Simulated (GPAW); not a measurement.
# Cu (Fm-3m) in GPAW: a series of runs, part 2 of 3

GPAW 26.7.0.

**4. Band structure, OLYP**

Contents of run.py:

```python
from ase.dft.bandgap import bandgap
from ase.io import read, write
from ase.units import GPa
from gpaw import GPAW, PW, setup_paths

setup_paths.insert(0, '.')

atoms = read('Cu.cif')

calc = GPAW(mode=PW(600),
            xc='GGA_X_OPTX+GGA_C_LYP',
            kpts={'size': (13, 13, 13), 'gamma': True},
            occupations={'name': 'fermi-dirac', 'width': 0.05},
            nbands=14,
            convergence={'density': 1e-05, 'energy': 1e-05},
            eigensolver='davidson',
            maxiter=150,
            txt='gpaw.txt')
atoms.calc = calc
energy = atoms.get_potential_energy()
forces = atoms.get_forces()
stress = atoms.get_stress()
calc.write('gs.gpw')
write('result.traj', atoms)
print(f'Energy: {energy:.6f} eV')
print('Forces (eV/A):')
print(forces.round(4))
print('Stress (GPa):', (stress / GPa).round(3))
print('Fermi level:', round(calc.get_fermi_level(), 4), 'eV')
print(f'Gap: {bandgap(calc)[0]:.4f} eV, direct: {bandgap(calc, direct=True)[0]:.4f} eV')

path = atoms.cell.bandpath('GXWKGLUWLK,UX', npoints=60, eps=1e-4)
bs_calc = calc.fixed_density(kpts=path, symmetry='off', nbands=21,
                             convergence={'bands': 'CBM+6.0', 'eigenstates': 1e-6}, txt='bands.txt')
bs = bs_calc.band_structure()
bs.write('bs.json')
print(f'Gap on the path: {bandgap(bs_calc)[0]:.4f} eV')
```

Contents of Cu.cif:

```cif
data_Cu
_cell_length_a 2.55619101
_cell_length_b 2.55619101
_cell_length_c 2.55619101
_cell_angle_alpha 60.00000000
_cell_angle_beta 60.00000000
_cell_angle_gamma 60.00000000
_space_group_name_H-M_alt 'P1'
_space_group_name_Hall 'P 1'
_space_group_IT_number 1
loop_
_space_group_symop_operation_xyz
'x,y,z'
loop_
_atom_site_label
_atom_site_type_symbol
_atom_site_symmetry_multiplicity
_atom_site_Wyckoff_symbol
_atom_site_fract_x
_atom_site_fract_y
_atom_site_fract_z
_atom_site_occupancy
Cu1 Cu 1 a 0.0000000000 0.0000000000 0.0000000000 1
```

Potentials or basis: PAW data sets generated in the run's folder for this functional, pw.

The run is started by

```
> gpaw-setup -f GGA_X_OPTX+GGA_C_LYP Cu
> OMP_NUM_THREADS=1 python run.py
```

Results (log left out):

```
Free energy             : -2.7268 eV
Pressure                : 5.5 GPa
Band gap along the path : none (metal or under the smearing width)
```

Levels at the corners of the path, in eV from the Fermi level:
```tsv
point	band 1	band 2	band 3	band 4	band 5	band 6	band 7
Γ	-9.43	-3.27	-3.27	-3.27	-2.47	-2.47	22.58
X	-5.07	-4.62	-1.93	-1.77	-1.77	1.40	7.02
W	-4.35	-3.75	-3.75	-2.51	-1.77	6.09	6.09
K	-4.51	-4.27	-3.00	-2.34	-1.96	4.21	5.61
Γ	-9.43	-3.27	-3.27	-3.27	-2.47	-2.47	22.58
L	-5.23	-3.30	-3.30	-1.91	-1.91	-1.13	3.66
U	-4.51	-4.27	-3.00	-2.34	-1.96	4.21	5.61
W	-4.35	-3.75	-3.75	-2.51	-1.77	6.09	6.09
L	-5.23	-3.30	-3.30	-1.91	-1.91	-1.13	3.66
K	-4.51	-4.27	-3.00	-2.34	-1.96	4.21	5.61
U	-4.51	-4.27	-3.00	-2.34	-1.96	4.21	5.61
X	-5.07	-4.62	-1.93	-1.77	-1.77	1.40	7.02
```

Caveat: with these Cu and Au data sets, volumes or pressures lay over 1.5 % or 2 GPa off other programs in two to four cells of ten.

**5. Equation of state, PBEsol+D3**

Contents of run.py:

```python
from ase.calculators.mixing import SumCalculator
from ase.eos import EquationOfState
from ase.io import Trajectory, read
from ase.units import GPa
from dftd3.ase import DFTD3
from gpaw import GPAW, PW, setup_paths

setup_paths.insert(0, '.')

atoms = read('POSCAR')

traj = Trajectory('eos.traj', 'w')
volumes, energies = [], []
for x in [0.94, 0.96, 0.98, 1.0, 1.02, 1.04, 1.06]:
    a = atoms.copy()
    a.set_cell(atoms.cell * x**(1 / 3), scale_atoms=True)
    calc = GPAW(mode=PW(600),
                xc='PBEsol',
                kpts={'size': (13, 13, 13), 'gamma': True},
                occupations={'name': 'fermi-dirac', 'width': 0.05},
                nbands=14,
                convergence={'density': 1e-05, 'energy': 1e-05},
                maxiter=150,
                txt=f'eos-{x:.2f}.txt')
    a.calc = SumCalculator([calc, DFTD3(method='pbesol', damping='d3zero')])
    energies.append(a.get_potential_energy())
    volumes.append(a.get_volume())
    p = -a.get_stress()[:3].mean() / GPa
    calc.write(f'eos-{x:.2f}.gpw')
    traj.write(a)
    print(f'{x:.2f} {volumes[-1]:10.4f} A^3 {energies[-1]:14.6f} eV {p:9.3f} GPa', flush=True)

v0, e0, B = EquationOfState(volumes, energies, eos='birchmurnaghan').fit()
print(f'V0 = {v0:.4f} A^3, E0 = {e0:.6f} eV, B0 = {B / GPa:.2f} GPa')
```

Contents of POSCAR:

```
Cu
1.0
    0.0000000000      1.8075000000      1.8075000000
    1.8075000000      0.0000000000      1.8075000000
    1.8075000000      1.8075000000      0.0000000000
Cu
1
Direct
    0.0000000000      0.0000000000      0.0000000000
```

Potentials or basis: PAW data sets generated in the run's folder for this functional, pw.

The run is started by

```
> gpaw-setup -f PBEsol Cu
> OMP_NUM_THREADS=1 python run.py
```

The program printed:

```text
__  _  _
 | _ |_)|_||  |
 |__||  | ||/\| - 26.7.0

Input parameters:
  mode=PW(ecut=600.0),
  convergence={'density': 1e-05, 'energy': 1e-05},
  kpts=MonkhorstPack(size=(13, 13, 13), gamma=True),
  maxiter=150,
  nbands=14,
  occupations=Occupations(name='fermi-dirac', width=0.05),
  xc=XC(name='PBEsol')

Diagonalizing LCAO Hamiltonian
Converting LCAO to pw mode

       Cu

Atoms  # Å, Bohr magnetons
|   | symbol |        x |        y |        z |    initial magnetic moments |
|---|--------|----------|----------|----------|-----------------------------|
| 0 |     Cu | 0.000000 | 0.000000 | 0.000000 | ( 0.0000,  0.0000,  0.0000) |

Unit cell  # Å
| periodic |        x |        y |        z |  lengths |    angles |
|----------|----------|----------|----------|----------|-----------|
|      yes | 0.000000 | 1.783071 | 1.783071 | 2.521644 | 60.000000 |
|      yes | 1.783071 | 0.000000 | 1.783071 | 2.521644 | 60.000000 |
|      yes | 1.783071 | 1.783071 | 0.000000 | 2.521644 | 60.000000 |

Number of symmetries: 48
Symmetry operations  # r_c * U_cc + t_c -> r_c
|    | kind |            matrix            |
|----|------|------------------------------|
|  0 |  σ   |  1, 0, 0,  1, 0,-1,  1,-1, 0 |
|  1 |  C2  |  1, 0, 0,  1,-1, 0,  1, 0,-1 |
|  2 |  E   |  1, 0, 0,  0, 1, 0,  0, 0, 1 |
|  3 |  σ   |  1, 0, 0,  0, 0, 1,  0, 1, 0 |
|  4 |  C4  |  1, 0,-1,  1, 0, 0,  1,-1, 0 |
|  5 |  S6  |  1, 0,-1,  1,-1, 0,  1, 0, 0 |
|  6 |  σ   |  1, 0,-1,  0, 1,-1,  0, 0,-1 |
|  7 |  C3  |  1, 0,-1,  0, 0,-1,  0, 1,-1 |
|  8 |  S6  |  1,-1, 0,  1, 0, 0,  1, 0,-1 |
|  9 |  C4  |  1,-1, 0,  1, 0,-1,  1, 0, 0 |
| 10 |  C3  |  1,-1, 0,  0,-1, 1,  0,-1, 0 |
| 11 |  σ   |  1,-1, 0,  0,-1, 0,  0,-1, 1 |
| 12 |  σ   |  0, 1, 0,  1, 0, 0,  0, 0, 1 |
| 13 |  C4  |  0, 1, 0,  0, 1,-1, -1, 1, 0 |
| 14 |  C3  |  0, 1, 0,  0, 0, 1,  1, 0, 0 |
| 15 |  S6  |  0, 1, 0, -1, 1, 0,  0, 1,-1 |
| 16 |  C2  |  0, 1,-1,  1, 0,-1,  0, 0,-1 |
| 17 |  σ   |  0, 1,-1,  0, 1, 0, -1, 1, 0 |
| 18 |  S4  |  0, 1,-1,  0, 0,-1,  1, 0,-1 |
| 19 |  C4  |  0, 1,-1, -1, 1, 0,  0, 1, 0 |
| 20 |  C3  |  0, 0, 1,  1, 0, 0,  0, 1, 0 |
| 21 |  σ   |  0, 0, 1,  0, 1, 0,  1, 0, 0 |
| 22 |  S6  |  0, 0, 1,  0,-1, 1, -1, 0, 1 |
| 23 |  C4  |  0, 0, 1, -1, 0, 1,  0,-1, 1 |
| 24 |  S4  |  0, 0,-1,  1, 0,-1,  0, 1,-1 |
| 25 |  C3  |  0, 0,-1,  0, 1,-1,  1, 0,-1 |
| 26 |  C2  |  0, 0,-1,  0,-1, 0, -1, 0, 0 |
| 27 |  S6  |  0, 0,-1, -1, 0, 0,  0,-1, 0 |
| 28 |  S4  |  0,-1, 1,  1,-1, 0,  0,-1, 0 |
| 29 |  C4  |  0,-1, 1,  0, 0, 1, -1, 0, 1 |
| 30 |  C2  |  0,-1, 1,  0,-1, 0,  1,-1, 0 |
| 31 |  σ   |  0,-1, 1, -1, 0, 1,  0, 0, 1 |
| 32 |  C3  |  0,-1, 0,  1,-1, 0,  0,-1, 1 |
| 33 |  S6  |  0,-1, 0,  0, 0,-1, -1, 0, 0 |
| 34 |  S4  |  0,-1, 0,  0,-1, 1,  1,-1, 0 |
| 35 |  C2  |  0,-1, 0, -1, 0, 0,  0, 0,-1 |
| 36 |  C2  | -1, 1, 0,  0, 1, 0,  0, 1,-1 |
| 37 |  S6  | -1, 1, 0,  0, 1,-1,  0, 1, 0 |
| 38 |  S4  | -1, 1, 0, -1, 0, 1, -1, 0, 0 |
| 39 |  C3  | -1, 1, 0, -1, 0, 0, -1, 0, 1 |
| 40 |  S6  | -1, 0, 1,  0, 0, 1,  0,-1, 1 |
| 41 |  C2  | -1, 0, 1,  0,-1, 1,  0, 0, 1 |
| 42 |  C3  | -1, 0, 1, -1, 1, 0, -1, 0, 0 |
| 43 |  S4  | -1, 0, 1, -1, 0, 0, -1, 1, 0 |
| 44 |  C2  | -1, 0, 0,  0, 0,-1,  0,-1, 0 |
| 45 |  i   | -1, 0, 0,  0,-1, 0,  0, 0,-1 |
| 46 |  σ   | -1, 0, 0, -1, 1, 0, -1, 0, 1 |
| 47 |  C2  | -1, 0, 0, -1, 0, 1, -1, 1, 0 |

BZ-sampling:
  Number of BZ points: 2197
  Number of IBZ points: 84

  Monkhorst-Pack size: [13, 13, 13]
  Monkhorst-Pack shift: [0, 0, 0]

K-points  # in reciprocal-cell coordinates
|     |                                coordinates |     weight |
|-----|--------------------------------------------|------------|
|   0 | (  0.00000000,   0.00000000,   0.00000000) | 0.00045517 |
|   1 | (  0.07692308,   0.07692308,   0.00000000) | 0.00273100 |
|   2 | (  0.07692308,   0.07692308,   0.07692308) | 0.00364133 |
|   3 | (  0.15384615,   0.07692308,   0.07692308) | 0.00546199 |
|   4 | (  0.15384615,   0.15384615,   0.00000000) | 0.00273100 |
|   5 | (  0.15384615,   0.15384615,   0.07692308) | 0.01092399 |
|   6 | (  0.15384615,   0.15384615,   0.15384615) | 0.00364133 |
|   7 | (  0.23076923,   0.15384615,   0.07692308) | 0.01092399 |
|   8 | (  0.23076923,   0.15384615,   0.15384615) | 0.01092399 |
|   9 | (  0.23076923,   0.23076923,   0.00000000) | 0.00273100 |
| ... |                                            |            |
|  83 | (  0.46153846,   0.46153846,   0.46153846) | 0.00364133 |

Plane wave coefficients: 388
Cutoff: 600.0 eV

Spin-components: 1 (collinear spins)
Bands:           14
Projectors:      6
Spin-degeneracy: 2
Datatype:        complex128

Parallelization:
  kpt:    1
  domain: 1
  band:   1

Density:
  Valence electrons: 11.0
  Components: 1
  Grid points: [15 15 15]
  Charge: 0.0  # |e|

Potential:
  Grid points: [15 15 15]

species:
  Cu:
    name:    Copper
    Z:       29.0
    valence: 11
    core:    18
    charge:  0.0  # [|e|]
    compensation charges:
      type: gauss
      rc: 0.33  # [Å]
      lmax: 2
    cutoffs:
      filter: 2.06  # [Å]
      core: 2.43  # [Å]
    projectors
    | kind |    occ | energy [eV] | rcut [Å] |
    |------|--------|-------------|----------|
    |   4s |  1.000 |      -4.607 |    1.164 |
    |   4p |  0.000 |      -0.637 |    1.164 |
    |   3d | 10.000 |      -5.060 |    1.058 |
    |    s |        |      22.604 |    1.164 |
    |    p |        |      26.574 |    1.164 |
    |    d |        |      22.151 |    1.058 |

    Using partial waves for Cu as LCAO basis

Reference energy: -44984.480490  # eV

eigensolver:
  PPCG
  Converge bands: occupied
  niter=2

density mixing:
  MSR1-Mixer
  Pratt-step length: 0.05
  Maximum mixing coefficient: 0.75
  Old densities: 10
  SVD Regularization: 0.005
  Good broyden scale: 1.0
  Trust region scale: 1.0
  Backstep threshold: 4.0
  History deletion threshold: 6.0
  Fourier metric: weight=20.0, sigma=0.015

occupation numbers:
  Fermi-Dirac:
    width: 0.0500  # eV

poisson solver:
  ecut: 4800.0  # eV

xc functional:
  name: PBEsol with 2 nearest neighbor stencil

convergence criteria:
- Maximum integral of absolute [dens]ity change: 1e-05 electrons / valence electron
- Maximum [total energy] change in last 3 cyles: 1e-05 eV / valence electron
- Maximum integral of absolute [eigenst]ate change: 4e-08 eV^2 / valence electron
maximum number of iterations: 150

SCF iterations
|iter     | |      energy | eigst |  dens |
|---------|-|-------------|-------|-------|
|iter:   1| |   -5.289118 | -0.43 |       |
|iter:   2| |   -4.885977 | -3.00 | -0.88 |
|iter:   3| |   -4.250236 | -1.95 | -0.97 |
|iter:   4| |   -4.239823 | -3.92 | -1.82 |
|iter:   5| |   -4.232320 | -3.58 | -1.96 |
|iter:   6| |   -4.232336 | -6.48 | -3.53 |
|iter:   7| |   -4.232338c| -6.15 | -3.63 |
|iter:   8| |   -4.232338c| -8.78c| -4.39 |
|iter:   9| |   -4.232338c| -7.87c| -4.95 |
|iter:  10| |   -4.232338c| -8.90c| -5.58c|

Converged in 10 steps
Energy contributions relative to reference atoms: (reference = -44984.480490)

Energy contributions:
  Kinetic:         -13.298289
  Coulomb:          10.693603
  Zero:              0.060853
  External:          0.000000
  Xc:               -1.687149
  Entropy:          -0.002714
  Spinorbit:         0.000000
  ----------------------------
  Free energy:      -4.233695
  Extrapolated:     -4.232338

dipole moment: (-7.804974, -7.804974, -7.804974)  # |e|*Ang

Fermi level: 8.567
Eigenvalues  # (at kpt = [0.000, 0.000, 0.000])
| band index |      eig [eV] | occ [0-2] |
|------------|---------------|-----------|
|          0 |        -1.331 |     2.000 |
|          1 |         5.239 |     2.000 |
|          2 |         5.239 |     2.000 |
|          3 |         5.239 |     2.000 |
|          4 |         6.121 |     2.000 |
|          5 |         6.121 |     2.000 |
|          6 |        31.816 |     0.000 |
|          7 |        34.466 |     0.000 |
|          8 |        34.466 |     0.000 |
|          9 |        34.466 |     0.000 |
|         10 |        36.669 |     0.000 |
|         11 |        36.669 |     0.000 |
|         12 |        36.669 |     0.000 |
|         13 |        40.596 |     0.000 |

No gap
No difference between direct/indirect transitions

Stress tensor  # eV/Ang^3
|         x |         y |         z |
|-----------|-----------|-----------|
| -0.010122 | -0.000000 | -0.000000 |
| -0.000000 | -0.010122 |  0.000000 |
| -0.000000 |  0.000000 | -0.010122 |

# Writing to eos-0.96.gpw (mode='')
```

What came out:

```yaml
Equilibrium_volume: "10.97 Å³/atom (rough: see the caveat)"
Bulk_modulus: 184 GPa (rough)
```

Energy against volume, from the lowest point:
```
volume (Å³/atom)  energy (meV/atom)
          11.102               0.00
          11.338               5.64
          11.574              16.06
          11.810              30.66
          12.047              48.91
          12.283              70.35
          12.519              94.60
```

Caveat: with these Cu and Au data sets, volumes or pressures lay over 1.5 % or 2 GPa off other programs in two to four cells of ten; the minimum lies near or beyond the end of the volumes run.

(Continued in part 3 of 3.)
